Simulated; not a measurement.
## YRh: pressure against volume per atom

Periodic Kohn-Sham DFT of a crystal at fixed atoms; pressure and stress are positive in compression; the energy is the free energy less that of spherical unpolarised free atoms; site moments are those in the method's own spheres, positive along +z. The results are calculated, by an electronic-structure code.

Cell of the first row (space group Pm-3m, No. 221):
```
YRh
1.0
      3.3374     0.0000     0.0000
      0.0000     3.3374     0.0000
      0.0000     0.0000     3.3374
Y Rh
1 1
Direct
  0.50000 0.50000 0.50000
  0.00000 0.00000 0.00000
```

Settings of every row: method frozen-core PAW; functional PBEsol; relativity scalar; k mesh 11x11x11; filling fermi-dirac; smearing width 0.05 eV; wave cutoff 420 eV; paw set soft_2.

Atom start moment: 0 on all atoms.

Limits: PAW files made with PBE.

```
row  volume per atom (Å³)  pressure (GPa)
  1                18.587           5.427
  2                18.983           2.508
  3                19.378               ?
  4                19.576          -1.314
  5                19.774          -2.455
  6                19.971          -3.536
  7                20.169          -4.559
  8                20.565          -6.446
  9                 20.96          -8.136
```

Question: what pressure should row 3 give?

Worked fit of pressure. Take u = (V_r/V)^(2/3) − 1 with V_r = 19.873 Å³ an atom, which is twice the finite (Eulerian) strain; such expansions in the strain, on which the Birch-Murnaghan equation of state is built, carry the rest volume and the bulk modulus. The shown rows have u = 0.04561, 0.03102, 0.01009, 0.00333, -0.00327, -0.00981, -0.02256, -0.03488. Least squares give pressure = −3.0052 + 162.94 × u + 466.08 × u² + 328 × u³ GPa; a parabola predicts inner rows, each left out in turn, worse (root mean square 0.0055 against 0.0025 GPa). The rows lie off it by 0.000, 0.001, -0.001, 0.002, -0.003, 0.000, 0.002, -0.001. The pressure vanishes at u = 0.0176, or V = 19.36 Å³ an atom, and there the bulk modulus at fixed shape and fractions is B = −V dP/dV = (2/3)(1 + u) dP/du = 122 GPa. The withheld row has u = 0.01696, so the fit gives −3.0052 + 162.94 × (0.01696) + 466.08 × (0.01696)² + 328 × (0.01696)³ = -0.106 GPa.

The calculation gave -0.109 GPa. The fit lies 0.003 GPa (2.8 % of the value, 0.022 % of the column's range) above it; its largest miss of a shown row is 0.003 GPa.

Time and hardware: 9 timed runs behind this (inputs of 2 atoms) took 3.3 to 15 s of wall time each (median 3.8 s), on one thread of Arm Neoverse V2 or Intel Xeon 6975P-C (Granite Rapids). Launch command: `dft run input.yaml --threads 1 --pin off --max-ram 3072MiB --backend cpu --events-out ev --progress --plain --runs-dir out`. The hosts were shared, and the program was a development build.
